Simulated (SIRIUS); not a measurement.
# Ti3AlC (Pm-3m) in SIRIUS: notebook

One crystal, Ti3AlC, is run at these levels: PBE; tasks: single point.

Program: SIRIUS 7.10.0. These are calculated values, not measurements. Logs are shortened: lines on timing, memory, paths and dates and some standing lists are left out, and cuts for length are marked. The log counts tension as positive stress, the text compression.

## Step 1: Starting point

The structure is cubic, space group Pm-3m (No. 221). The conventional cell has a = 4.170 Å, b = 4.170 Å, c = 4.170 Å, α = 90.00°, β = 90.00°, γ = 90.00°. Ti (site symmetry 4/mmm) has 2 C at 2.08 Å as nearest neighbours. Al (site symmetry m-3m) is surrounded by 12 Ti at 2.95 Å. Around C (site symmetry m-3m) lie 6 Ti at 2.08 Å.

The cell comes from a database or a generator and needn't be the stable form of this composition.

## Step 2: Single point, PBE

sirius.json reads:

```json
{
  "control": {
    "processing_unit": "cpu",
    "verbosity": 2,
    "num_bands_to_print": 31,
    "print_forces": true,
    "print_stress": true
  },
  "parameters": {
    "electronic_structure_method": "pseudopotential",
    "xc_functionals": ["XC_GGA_X_PBE", "XC_GGA_C_PBE"],
    "gk_cutoff": 9.2,
    "pw_cutoff": 18.4,
    "ngridk": [5, 5, 5],
    "shiftk": [0, 0, 0],
    "smearing": "fermi_dirac",
    "smearing_width": 0.0018374661,
    "num_bands": 31,
    "num_mag_dims": 0,
    "num_dft_iter": 100,
    "energy_tol": 1e-08,
    "density_tol": 1e-06
  },
  "iterative_solver": {
    "type": "davidson",
    "min_tolerance": 1e-09,
    "tolerance_scale": [0.1, 0.25]
  },
  "mixer": {
    "type": "anderson",
    "beta": 0.7,
    "max_history": 8
  },
  "settings": {
    "tol_ne": 1e-10,
    "pseudo_grid_cutoff": 6.5
  },
  "unit_cell": {
    "lattice_vectors": [
      [1.0, 0.0, 0.0],
      [0.0, 1.0, 0.0],
      [0.0, 0.0, 1.0]
    ],
    "lattice_vectors_scale": 7.8800395106,
    "atom_coordinate_units": "lattice",
    "atom_types": ["Ti", "Al", "C"],
    "atom_files": {
      "Ti": "Ti.json",
      "C": "C.json",
      "Al": "Al.json"
    },
    "atoms": {
      "Ti": [
        [0.0, 0.5, 0.5],
        [0.5, 0.0, 0.5],
        [0.5, 0.5, 0.0]
      ],
      "Al": [
        [0.0, 0.0, 0.0]
      ],
      "C": [
        [0.5, 0.5, 0.5]
      ]
    }
  }
}
```

Potentials or basis: PseudoDojo 0.4.1 PBE standard (scalar relativistic).

Started as:

```sh
$ upf_to_json Ti.upf
$ upf_to_json C.upf
$ upf_to_json Al.upf
$ OMP_NUM_THREADS=1 sirius.scf --input=sirius.json --output=out.json --task=0
```

What it wrote:

```text
[info] SIRIUS version : 7.10.0
[info] number of MPI ranks           : 1
[info] MPI grid                      : 1 1
[info] maximum number of OMP threads : 1
[fft] FFT context for density and potential
[fft] =====================================
[fft]   comm size                             : 1
[fft]   plane wave cutoff                     : 18.4
[fft]   grid size                             : 50 50 50   total : 125000
[fft]   grid limits                           : -24 25   -24 25   -24 25
[fft]   number of G-vectors within the cutoff : 25742
[fft]   local number of G-vectors             : 25742
[fft]   number of G-shells                    : 1343
[fft] FFT context for coarse grid
[fft] =====================================
[fft]   comm size                             : 1
[fft]   plane wave cutoff                     : 18.4
[fft]   grid size                             : 50 50 50   total : 125000
[fft]   grid limits                           : -24 25   -24 25   -24 25
[fft]   number of G-vectors within the cutoff : 25742
[fft]   local number of G-vectors             : 25742
[fft]   number of G-shells                    : 1343
[unit cell] lattice vectors
[unit cell]   a1 :       7.8800395106      0.0000000000      0.0000000000
[unit cell]   a2 :       0.0000000000      7.8800395106      0.0000000000
[unit cell]   a3 :       0.0000000000      0.0000000000      7.8800395106
[unit cell] reciprocal lattice vectors
[unit cell]   b1 :       0.7973545436      0.0000000000      0.0000000000
[unit cell]   b2 :       0.0000000000      0.7973545436      0.0000000000
[unit cell]   b3 :       0.0000000000      0.0000000000      0.7973545436
[unit cell] unit cell volume :       489.31123220 [a.u.^3]
[unit cell] 1/sqrt(omega)    :         0.04520718
[unit cell] MT volume        :         0.00000000 ( 0.00%)
[unit cell] IT volume        :       489.31123220 (100.00%)
[unit cell] number of atom types : 3
[unit cell] type id : 0 symbol : Ti mt_radius :  15.850000 num_atoms : 3
[unit cell] type id : 1 symbol : Al mt_radius :  18.750000 num_atoms : 1
[unit cell] type id : 2 symbol :  C mt_radius :  12.470000 num_atoms : 1
[unit cell] total number of atoms : 5
[unit cell] number of symmetry classes : 3
[unit cell] number of PAW atoms : 0
[unit cell] atom id  type id  class id             position                      vector_field
[unit cell] ------------------------------------------------------------------------------------------
[unit cell]      0        0        0      0.00000   0.50000   0.50000      0.00000   0.00000   0.00000
[unit cell]      1        0        0      0.50000   0.00000   0.50000      0.00000   0.00000   0.00000
[unit cell]      2        0        0      0.50000   0.50000   0.00000      0.00000   0.00000   0.00000
[unit cell]      3        1        1      0.00000   0.00000   0.00000      0.00000   0.00000   0.00000
[unit cell]      4        2        2      0.50000   0.50000   0.50000      0.00000   0.00000   0.00000
[unit cell] atom id         position (Cartesian, a.u.)
[unit cell] ---------------------------------------------
[unit cell]      0       0.000000    3.940020    3.940020
[unit cell]      1       3.940020    0.000000    3.940020
[unit cell]      2       3.940020    3.940020    0.000000
[unit cell]      3       0.000000    0.000000    0.000000
[... 346 lines left out ...]
[diagonalize] ik:    6   -1.635718   -1.633045   -1.633045   -0.772269   -0.767473   -0.767473   -0.763239   -0.763239   -0.762219   -0.760470   -0.755681   -0.755681    0.047904    0.225751    0.325767    0.325767    0.345630    0.383254    0.390228    0.390228    0.428103    0.428103    0.486536    0.497135    0.497135    0.514381    0.514381    0.530774    0.558379    0.575941    0.587757
[diagonalize] ik:    7   -1.635034   -1.633725   -1.633039   -0.772143   -0.767394   -0.767020   -0.764913   -0.763972   -0.760906   -0.759598   -0.756411   -0.755892    0.065902    0.237337    0.297743    0.320417    0.320621    0.361792    0.389071    0.395101    0.441589    0.446411    0.477509    0.481827    0.497980    0.515656    0.518554    0.523428    0.566356    0.570955    0.591982
[diagonalize] ik:    8   -1.634479   -1.633799   -1.633506   -0.773832   -0.769397   -0.767193   -0.766951   -0.761133   -0.760208   -0.757920   -0.757358   -0.754549    0.084331    0.253865    0.273559    0.287825    0.313130    0.371864    0.378476    0.396720    0.458635    0.460894    0.473905    0.475793    0.487083    0.495542    0.522522    0.526871    0.555263    0.579790    0.581433
[diagonalize] ik:    9   -1.634183   -1.633792   -1.633792   -0.777079   -0.769466   -0.769340   -0.769340   -0.758097   -0.758097   -0.757770   -0.754719   -0.754719    0.103663    0.261943    0.270362    0.270362    0.277087    0.384628    0.394009    0.394009    0.464823    0.464823    0.471130    0.471921    0.471921    0.480134    0.524461    0.524461    0.570721    0.570721    0.572122
[find] Charges and magnetic moments
[find] --------------------------------------------------------------------------------
[find] total charge          : 43.000000
[find] Energy
[find] --------------------------------------------------------------------------------
[find] valence_eval_sum               :     -17.42536639
[find] <rho|V^{XC}>                   :     -32.74648581
[find] <rho|E^{XC}>                   :     -29.46611284
[find] <mag|B^{XC}>                   :       0.00000000
[find] <rho|V^{H}>                    :      94.41264846
[find] one-electron contribution      :     -79.09152904 (Ha),    -158.18305808 (Ry)
[find] hartree contribution           :      47.20632423
[find] xc contribution                :     -29.46611284
[find] ewald contribution             :    -125.16708620
[find] PAW contribution               :       0.00000000
[find] smearing (-TS)                 :      -0.00104608
[find] SCF correction                 :       0.00004124
[find] Total energy                   :    -186.51836261 (Ha),    -373.03672522 (Ry)
[find] Free energy (E-TS)             :    -186.51940870 (Ha),    -373.03881739 (Ry)
[find] band gap (eV)                  :       0.00000000
[find] Efermi                         :       0.45756724
[find] iteration : 12, RMS : 3.839323001190e-07, energy difference : -3.494221800793e-09
[find] Hartree energy of density residual : 1.176837490475e-10
[find] bands are converged : true
[find] iterative solver converged : true
[find] converged after 13 SCF iterations!
[find] Charges and magnetic moments
[find] --------------------------------------------------------------------------------
[find] total charge          : 43.000000
[find] Energy
[find] --------------------------------------------------------------------------------
[find] valence_eval_sum               :     -17.42536639
[find] <rho|V^{XC}>                   :     -32.74648581
[find] <rho|E^{XC}>                   :     -29.46611284
[find] <mag|B^{XC}>                   :       0.00000000
[find] <rho|V^{H}>                    :      94.41264846
[find] one-electron contribution      :     -79.09152904 (Ha),    -158.18305808 (Ry)
[find] hartree contribution           :      47.20632423
[find] xc contribution                :     -29.46611284
[find] ewald contribution             :    -125.16708620
[find] PAW contribution               :       0.00000000
[find] smearing (-TS)                 :      -0.00104608
[find] SCF correction                 :       0.00004124
[find] Total energy                   :    -186.51836261 (Ha),    -373.03672522 (Ry)
[find] Free energy (E-TS)             :    -186.51940870 (Ha),    -373.03881739 (Ry)
[find] band gap (eV)                  :       0.00000000
[find] Efermi                         :       0.45756724
[ground_state] === stress tensor components [kbar] ===
[ground_state] === stress_kin ===
[ground_state] -30204.054110    0.000000    0.000000
[ground_state]     0.000000-30204.054110   -0.000000
[ground_state]     0.000000   -0.000000-30204.054110
[ground_state] === stress_har ===
[ground_state] -9461.311707    0.000000    0.000000
[ground_state]     0.000000-9461.311707   -0.000000
[ground_state]     0.000000   -0.000000-9461.311707
[ground_state] === stress_ewald ===
[ground_state] 25086.571287    0.000000    0.000000
[ground_state]     0.00000025086.571287   -0.000000
[ground_state]     0.000000   -0.00000025086.571287
[ground_state] === stress_vloc ===
[ground_state] 12161.748414   -0.000000   -0.000000
[ground_state]    -0.00000012161.748414    0.000000
[ground_state]    -0.000000    0.00000012161.748414
[ground_state] === stress_xc ===
[ground_state]  2175.615753    0.000000   -0.000000
[ground_state]     0.000000 2175.615753    0.000000
[ground_state]    -0.000000    0.000000 2175.615753
[ground_state] === stress_core ===
[ground_state]  3169.115835    0.000000    0.000000
[ground_state]     0.000000 3169.115835    0.000000
[ground_state]     0.000000    0.000000 3169.115835
[ground_state] === stress_nonloc ===
[ground_state] -2937.714767    0.000000   -0.000000
[ground_state]     0.000000-2937.714767    0.000000
[ground_state]    -0.000000    0.000000-2937.714767
[ground_state] === stress_us_nl ===
[ground_state] -2937.714767    0.000000   -0.000000
[ground_state]     0.000000-2937.714767    0.000000
[ground_state]    -0.000000    0.000000-2937.714767
[ground_state] === stress_total ===
[ground_state]   -10.029295   -0.000000    0.000000
[ground_state]    -0.000000  -10.029295   -0.000000
[ground_state]     0.000000   -0.000000  -10.029295
[ground_state] ==== total Forces in Ha/bohr =====
[ground_state] atom:    0, force:       0.0000000      0.0000000      0.0000000
[ground_state] atom:    1, force:       0.0000000      0.0000000      0.0000000
[ground_state] atom:    2, force:       0.0000000      0.0000000      0.0000000
[ground_state] atom:    3, force:       0.0000000      0.0000000      0.0000000
[ground_state] atom:    4, force:       0.0000000      0.0000000      0.0000000
[ground_state] ==== ultrasoft contribution from Qij =====
[ground_state] atom:    0, force:       0.0000000      0.0000000      0.0000000
[ground_state] atom:    1, force:       0.0000000      0.0000000      0.0000000
[ground_state] atom:    2, force:       0.0000000      0.0000000      0.0000000
[ground_state] atom:    3, force:       0.0000000      0.0000000      0.0000000
[ground_state] atom:    4, force:       0.0000000      0.0000000      0.0000000
[ground_state] ==== non-local contribution from Beta-projector =====
[ground_state] atom:    0, force:       0.0000000      0.0000000      0.0000000
[ground_state] atom:    1, force:       0.0000000      0.0000000      0.0000000
[ground_state] atom:    2, force:       0.0000000      0.0000000      0.0000000
[ground_state] atom:    3, force:       0.0000000      0.0000000      0.0000000
[ground_state] atom:    4, force:       0.0000000      0.0000000      0.0000000
[ground_state] ==== contribution from local potential =====
[ground_state] atom:    0, force:       0.0000000      0.0000000      0.0000000
[ground_state] atom:    1, force:       0.0000000      0.0000000      0.0000000
[ground_state] atom:    2, force:       0.0000000      0.0000000      0.0000000
[ground_state] atom:    3, force:       0.0000000      0.0000000      0.0000000
[ground_state] atom:    4, force:       0.0000000      0.0000000      0.0000000
[ground_state] ==== contribution from core density =====
[ground_state] atom:    0, force:       0.0000000      0.0000000      0.0000000
[ground_state] atom:    1, force:       0.0000000      0.0000000      0.0000000
[ground_state] atom:    2, force:       0.0000000      0.0000000      0.0000000
[ground_state] atom:    3, force:       0.0000000      0.0000000      0.0000000
[ground_state] atom:    4, force:       0.0000000      0.0000000      0.0000000
[ground_state] ==== Ewald forces from ions =====
[ground_state] atom:    0, force:       0.0000000      0.0000000      0.0000000
[ground_state] atom:    1, force:       0.0000000      0.0000000      0.0000000
[ground_state] atom:    2, force:       0.0000000      0.0000000      0.0000000
[ground_state] atom:    3, force:       0.0000000      0.0000000      0.0000000
[ground_state] atom:    4, force:       0.0000000      0.0000000      0.0000000
[~DFT_ground_state] local op. applied: 10447
[~DFT_ground_state] evp. work count: 1449.86
[~DFT_ground_state] number of iterative solver steps: 673
```

Run time: 80 s. Hardware: 1 thread of Arm Neoverse V1, shared host; peak memory 0.38 GiB.

What came out:

| Property | Result |
| --- | --- |
| Free energy | -5075.4517 eV |
| Pressure | 1.0 GPa |
| Band gap on the k mesh | none (metal or under the smearing width) |

Levels at points of the mesh, in eV from the Fermi level:
| k point | band 20 | band 21 | band 22 | band 23 | band 24 | band 25 |
| --- | --- | --- | --- | --- | --- | --- |
| (0.00, 0.00, 0.00) | -1.55 | -1.55 | -1.55 | 1.33 | 1.33 | 1.33 |

## Step 3: Single point, PBE

sirius.json, as its differences from that of step 2:

```diff
@@ -11,4 +11,4 @@
     "xc_functionals": ["XC_GGA_X_PBE", "XC_GGA_C_PBE"],
-    "gk_cutoff": 9.2,
-    "pw_cutoff": 18.4,
+    "gk_cutoff": 9.3,
+    "pw_cutoff": 18.6,
     "ngridk": [5, 5, 5],
```

Potentials or basis: in-house norm-conserving set, PBE (scalar relativistic).

Started as:

```sh
$ upf_to_json Ti.upf
$ upf_to_json C.upf
$ upf_to_json Al.upf
$ OMP_NUM_THREADS=1 sirius.scf --input=sirius.json --output=out.json --task=0
```

Wall time 84 s (1 thread of Arm Neoverse V1, shared host); peak memory 0.38 GiB.

Results (log left out):

| Property | Result |
| --- | --- |
| Free energy | -5189.3478 eV |
| Pressure | 1.0 GPa |
| Band gap on the k mesh | none (metal or under the smearing width) |

Levels at points of the mesh, in eV from the Fermi level:
| k point | band 18 | band 19 | band 20 | band 21 | band 22 | band 23 | band 24 | band 25 | band 26 | band 27 |
| --- | --- | --- | --- | --- | --- | --- | --- | --- | --- | --- |
| (0.00, 0.00, 0.00) | -1.84 | -1.84 | -1.55 | -1.55 | -1.55 | 1.33 | 1.33 | 1.33 | 2.09 | 2.09 |

## Step 4: Single point, PBE

sirius.json, as its differences from that of step 3:

```diff
@@ -11,4 +11,4 @@
     "xc_functionals": ["XC_GGA_X_PBE", "XC_GGA_C_PBE"],
-    "gk_cutoff": 9.3,
-    "pw_cutoff": 18.6,
+    "gk_cutoff": 7.8,
+    "pw_cutoff": 22.1,
     "ngridk": [5, 5, 5],
@@ -34,4 +34,3 @@
   "settings": {
-    "tol_ne": 1e-10,
-    "pseudo_grid_cutoff": 6.5
+    "tol_ne": 1e-10
   },
```

Potentials or basis: SSSP 1.3.0 PBE efficiency.

Started as:

```sh
$ upf_to_json ti_pbe_v1.4.uspp.F.UPF
$ upf_to_json C.pbe-n-kjpaw_psl.1.0.0.UPF
$ upf_to_json Al.pbe-n-kjpaw_psl.1.0.0.UPF
$ OMP_NUM_THREADS=1 sirius.scf --input=sirius.json --output=out.json --task=0
```

Run time: 85 s. Hardware: 1 thread of Arm Neoverse V1, shared host; peak memory 0.7 GiB.

It converged, with:

```
Free energy            : -5658.8809 eV
Pressure               : 1.0 GPa
Band gap on the k mesh : none (metal or under the smearing width)
```

Levels at points of the mesh, in eV from the Fermi level:
```
           k point  band 20  band 21  band 22  band 23  band 24  band 25
(0.00, 0.00, 0.00)    -1.55    -1.55    -1.55     1.33     1.33     1.33
```

(Part 1 of 2 ends here.)
